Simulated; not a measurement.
Geometry optimisation: input, command and trajectory.

```yaml
crystal:
  lattice:
    - [0.0, 2.4040408477, 2.4040408477]
    - [2.4040408477, 0.0, 2.4040408477]
    - [2.4040408477, 2.4040408477, 0.0]
  atoms:
    - { symbol: Hf, position: [0.0, 0.0, 0.0] }
    - { symbol: H, position: [0.75, 0.75, 0.75] }
    - { symbol: H, position: [0.25, 0.25, 0.25] }
basis:
  ecutwfc: 420
kpoints:
  mp_grid: { grid: [16, 16, 16] }
hamiltonian:
  xc: pbe
scf:
  occupations: { method: gaussian, width: 0.1 }
output:
  forces: true
  stress: true
  eigenvalues: true
relax:
  adjacent_minimum: "off"
  f_tol: 0.01
  max_steps: 60
  cell: { stress_tol: 0.1 }
```

```bash
dft run input.yaml --threads 1 --pin off --max-ram 1331MiB --backend cpu --events-out ev --progress --plain --runs-dir out
```

These are results of an electronic-structure code, DFT PBE, scalar-relativistic, plane waves, PAW, not measurements.

Of 5 frames 5 are shown, positions in Å and forces in eV/Å; the SCF threshold varies from step to step. Steps run on the plane waves of an earlier cell, with a Pulay correction in the pressure. The basis is chosen afresh for the last frame, the zero of the energies, and at times for earlier ones too; energy and pressure step there, also at an unchanged geometry. The mark taken_back stands on steps that the optimiser undid.

```xyz
3
Lattice="0.0000 2.4040 2.4040 2.4040 0.0000 2.4040 2.4040 2.4040 0.0000" Properties=species:S:1:pos:R:3:forces:R:3 pbc="T T T" step=1 free_energy_over_end_meV_per_atom=9.93 pressure_GPa=-6.68
Hf    0.0000    0.0000    0.0000    0.0000    0.0000    0.0000
H     3.6061    3.6061    3.6061    0.0000    0.0000    0.0000
H     1.2020    1.2020    1.2020    0.0000    0.0000    0.0000
3
Lattice="0.0000 2.2840 2.2840 2.2840 0.0000 2.2840 2.2840 2.2840 0.0000" Properties=species:S:1:pos:R:3:forces:R:3 pbc="T T T" step=2 free_energy_over_end_meV_per_atom=44.07 pressure_GPa=18.48 taken_back
Hf    0.0000    0.0000    0.0000    0.0000    0.0000    0.0000
H     3.4261    3.4261    3.4261    0.0000    0.0000    0.0000
H     1.1420    1.1420    1.1420    0.0000    0.0000    0.0000
3
Lattice="0.0000 2.3697 2.3697 2.3697 0.0000 2.3697 2.3697 2.3697 0.0000" Properties=species:S:1:pos:R:3:forces:R:3 pbc="T T T" step=3 free_energy_over_end_meV_per_atom=-0.25 pressure_GPa=-1.05
Hf    0.0000    0.0000    0.0000    0.0000    0.0000    0.0000
H     3.5546    3.5546    3.5546    0.0000    0.0000    0.0000
H     1.1849    1.1849    1.1849    0.0000    0.0000    0.0000
3
Lattice="0.0000 2.3636 2.3636 2.3636 0.0000 2.3636 2.3636 2.3636 0.0000" Properties=species:S:1:pos:R:3:forces:R:3 pbc="T T T" step=4 free_energy_over_end_meV_per_atom=-0.55 pressure_GPa=0.08
Hf    0.0000    0.0000    0.0000    0.0000    0.0000    0.0000
H     3.5453    3.5453    3.5453    0.0000    0.0000    0.0000
H     1.1818    1.1818    1.1818    0.0000    0.0000    0.0000
3
Lattice="0.0000 2.3636 2.3636 2.3636 0.0000 2.3636 2.3636 2.3636 0.0000" Properties=species:S:1:pos:R:3:forces:R:3 pbc="T T T" step=5 free_energy_over_end_meV_per_atom=0.00 pressure_GPa=0.06
Hf    0.0000    0.0000    0.0000    0.0000    0.0000    0.0000
H     3.5453    3.5453    3.5453    0.0000    0.0000    0.0000
H     1.1818    1.1818    1.1818    0.0000    0.0000    0.0000
```

Spin–orbit coupling is left out, which can shift energies with elements as heavy as these.

Run time: the PBE cell relaxation behind this (3 atoms in its input) needed 11 s on one thread (processor not recorded). The program was a development build.
